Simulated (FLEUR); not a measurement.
# CoTe (P6_3/mmc) in FLEUR: single point with PBE

Aim: the single point of CoTe with PBE.

Everything below comes from runs of FLEUR MaX-R8.1 (later development tree). Logs are shortened: lines on timing, memory, paths and dates and some standing lists are left out, and cuts for length are marked.

### Step 1. The structure

Symmetry: P6_3/mmc, No. 194, hexagonal system. The conventional cell has a = 3.886 Å, b = 3.886 Å, c = 5.360 Å, α = 90.00°, β = 90.00°, γ = 120.00°. Te (site symmetry -6m2) is surrounded by 6 Co at 2.61 Å. Co (site symmetry -3m) has 6 Te at 2.61 Å and 2 Co at 2.68 Å as nearest neighbours.

### Step 2. Single point, PBE, collinear spin, ferromagnetic start

The input, inp.xml:

```xml
<?xml version="1.0" encoding="UTF-8" standalone="no"?>
<fleurInput fleurInputVersion="0.39">
   <comment>
      CoTe                                                                                                
   </comment>
   <calculationSetup>
      <cutoffs Kmax="4.56" Gmax="14.1" GmaxXC="14.1" numbands="0"/>
      <scfLoop itmax="60" minDistance="0.00001" maxIterBroyd="15" imix="Anderson" alpha="0.05" precondParam="0.0" spinf="2.0" sdNocoIR="T"/>
      <coreElectrons ctail="T" frcor="F" kcrel="0" coretail_lmax="0"/>
      <xcFunctional name="pbe" relativisticCorrections="F"/>
      <magnetism jspins="2"/>
      <soc l_soc="F" theta="0.0" phi="0.0" spav="F"/>
      <expertModes spex="0" secvar="F"/>
      <geometryOptimization l_f="T" forcealpha="1.0" forcemix="BFGS" epsdisp="0.0005" epsforce="0.0002"/>
      <ldaU l_linMix="F" mixParam="0.05" spinf="1.0"/>
   </calculationSetup>
   <cell>
      <bzIntegration valenceElectrons="78.0" mode="hist" fermiSmearingEnergy="0.00183747">
         <kPointListSelection listName="default-1"/>
         <!-- k-points included here -->
         <xi:include xmlns:xi="http://www.w3.org/2001/XInclude" href="kpts.xml"> </xi:include>
      </bzIntegration>
      <!-- symmetry operations included here -->
      <xi:include xmlns:xi="http://www.w3.org/2001/XInclude" href="sym.xml"> </xi:include>
      <bulkLattice scale="1.0">
         <bravaisMatrix>
            <row-1>    7.3434757201955998     0.0000000000000000     0.0000000000000000</row-1>
            <row-2>   -3.6717378600977999     6.3596365257516565     0.0000000000000000</row-2>
            <row-3>    0.0000000000000000     0.0000000000000000    10.1289320278560009</row-3>
         </bravaisMatrix>
      </bulkLattice>
   </cell>
   <atomSpecies>
[... 17 lines left out ...]
      <species name="Cobalt (Co3.500" element="Co" atomicNumber="27">
         <mtSphere radius="2.15" gridPoints="735" logIncrement="0.017"/>
         <atomicCutoffs lmax="9" lnonsphr="7"/>
         <electronConfig flipSpins="F">
            <coreConfig>(1s1/2) (2s1/2) (2p1/2) (2p3/2)</coreConfig>
            <valenceConfig>(3s1/2) (3p1/2) (3p3/2) (4s1/2) (3d3/2) (3d5/2)</valenceConfig>
            <stateOccupation state="(3d3/2)" spinUp="2.0" spinDown="0.8"/>
            <stateOccupation state="(3d5/2)" spinUp="3.0" spinDown="1.2"/>
         </electronConfig>
         <energyParameters s="4" p="4" d="3" f="4"/>
         <lo type="SCLO" l="0" n="3" eDeriv="0"/>
         <lo type="SCLO" l="1" n="3" eDeriv="0"/>
         <lo type="SCLO" l="1" n="3" eDeriv="1"/>
         <lo type="SCLO" l="2" n="3" eDeriv="2"/>
         <lo type="SCLO" l="3" n="4" eDeriv="2"/>
      </species>
   </atomSpecies>
   <atomGroups>
      <atomGroup species="Tellurium (Te)">
         <relPos label="                   1">-1.000/3.000 1.000/3.000 -1.000/4.000</relPos>
         <relPos label="                   2">1.000/3.000 -1.000/3.000 1.000/4.000</relPos>
         <force calculate="T" relaxXYZ="TTT"/>
      </atomGroup>
      <atomGroup species="Cobalt (Co3.500">
         <relPos label="                   3">.0000000000 .0000000000 1.000/2.000</relPos>
         <relPos label="                   4">.0000000000 .0000000000 .0000000000</relPos>
         <force calculate="T" relaxXYZ="TTT"/>
      </atomGroup>
   </atomGroups>
   <output dos="F" band="F" slice="F">
      <checks vchk="F" cdinf="F"/>
      <bandDOS minEnergy="-.5*Htr" maxEnergy="0.5*Htr" sigma="0.015" storeEVData="T"/>
      <vacuumDOS vacdos="F" integ="F" star="F" nstars="0" locx1="0.0" locy1="0.0" locx2="0.0" locy2="0.0" nstm="0" tworkf="0.0"/>
      <unfoldingBand unfoldBand="F" supercellX="1" supercellY="1" supercellZ="1"/>
      <plotting iplot="0" polar="F">
         <plot TwoD="T" vec1="  1.0  0.0  0.0" vec2="  0.0  1.0  0.0" vec3="  0.0  0.0  1.0" zero="  0.0  0.0  0.0" file="plot"/>
      </plotting>
      <chargeDensitySlicing numkpt="0" minEigenval="0.0" maxEigenval="0.0" nnne="0" pallst="F"/>
      <specialOutput eonly="F"/>
      <moessbauerParams electricFieldGradient="T" isomerShift="T" coreHyperfine="T" valenceHyperfine="T"/>
      <magneticCircularDichroism mcd="F" energyLo="-10.0" energyUp="0.0"/>
   </output>
  <!-- We include the file relax.xml here to enable relaxations (see documentation) -->
  <xi:include xmlns:xi="http://www.w3.org/2001/XInclude" href="relax.xml"> <xi:fallback/> </xi:include>
</fleurInput>
```

The input, crystal.txt:

```
CoTe
&input cartesian=F /
3.8860000000  0.0000000000  0.0000000000
-1.9430000000  3.3653747191  0.0000000000
0.0000000000  0.0000000000  5.3600000000
1.8897261246
1.0 1.0 1.0

4
52 0.6666666667  0.3333333333  0.7500000000
52 0.3333333333  0.6666666667  0.2500000000
27 0.0000000000  0.0000000000  0.5000000000 : 3.500
27 0.0000000000  0.0000000000  0.0000000000 : 3.500

&kpt div1=8 div2=8 div3=5 gamma=T /
```

Potentials or basis: all-electron, FLAPW.

Started as:

```bash
$ inpgen -f crystal.txt -profile fastHighL
$ # inp.xml edited to the form shown
$ fleur_MPI
```

What it wrote:

```text
Welcome to FLEUR        (www.flapw.de)
      MaX-Release 8.1          (www.max-centre.eu)

 ========== k-point set info ==========
 Selected k-point list: default-1
 k-point list type: mesh
 8 x 8 x 5
 Number of k points: 30

 ------------Calculation Setup---------------------------
 Number of MPI-tasks      :            1
 Number of PE/node        :            1
 Number of OMP-threads    :            1
 Most efficient MPI parallelization for:
           1           2           3           5           6          10          15          30
 Additional eigenvalue parallelization possible
 Number of basis functions:          944
 Approximate size of matrices (H+S) per k-point:         0.013 GB
 --------------------------------------------------------
 Iteration:     1   Distance:      41.60380943 me/bohr^3
 Iteration:     2   Distance:      35.13361047 me/bohr^3
 Iteration:     3   Distance:      22.31366698 me/bohr^3
 Iteration:     4   Distance:      19.25100132 me/bohr^3
 Iteration:     5   Distance:       6.98886603 me/bohr^3
 Iteration:     6   Distance:       6.96813275 me/bohr^3
 Iteration:     7   Distance:       4.39741028 me/bohr^3
 Iteration:     8   Distance:       5.14921741 me/bohr^3
 Iteration:     9   Distance:       3.59028508 me/bohr^3
 Iteration:    10   Distance:       3.32974616 me/bohr^3
[... 29 lines left out ...]
 Iteration:    40   Distance:       0.00317677 me/bohr^3
 Iteration:    41   Distance:       0.00077292 me/bohr^3
 Iteration:    42   Distance:       0.00069333 me/bohr^3
 Iteration:    43   Distance:       0.00007128 me/bohr^3
 Iteration:    44   Distance:       0.00005936 me/bohr^3
 Iteration:    45   Distance:       0.00004957 me/bohr^3
 Iteration:    46   Distance:       0.00002801 me/bohr^3
 Iteration:    47   Distance:       0.00001192 me/bohr^3
 Iteration:    48   Distance:       0.00001055 me/bohr^3
 Iteration:    49   Distance:       0.00000441 me/bohr^3

 ********************************************************************
 Run finished successfully
 Stop message:
   Structural relaxation: Done
 ********************************************************************
```

Wall time 14 min (1 thread of Intel Xeon 6975P-C (Granite Rapids), shared host); peak memory 0.12 GiB.

What came out:

| Item | Value |
| --- | --- |
| Free energy | -445740.0585 eV |
| Band gap on the k mesh | none (metal or under the smearing width) |
| Net moment | 0.00 μB per cell |
| Valence electrons inside the program's atomic spheres | Te 18.96; Co 15.71 (radii Te 2.28, Co 2.15 bohr) |

Core levels (eV from the Fermi level):
```tsv
atom	levels
1 Te	1s1/2 -31603.8, 2s1/2 -4841.8, 2p1/2 -4536.1, 2p3/2 -4261.6, 3s1/2 -960.6, 3p1/2 -834.9, 3p3/2 -783.7, 4s1/2 -160.4, 3d3/2 -562.1, 3d5/2 -551.4
2 Te	1s1/2 -31603.8, 2s1/2 -4841.8, 2p1/2 -4536.1, 2p3/2 -4261.6, 3s1/2 -960.6, 3p1/2 -834.9, 3p3/2 -783.7, 4s1/2 -160.4, 3d3/2 -562.1, 3d5/2 -551.4
3 Co	1s1/2 -7583.8, 2s1/2 -890.8, 2p1/2 -771.7, 2p3/2 -756.9
4 Co	1s1/2 -7583.8, 2s1/2 -890.8, 2p1/2 -771.7, 2p3/2 -756.9
```

Caveat: the starting moments collapsed, and a magnetic state may lie lower.
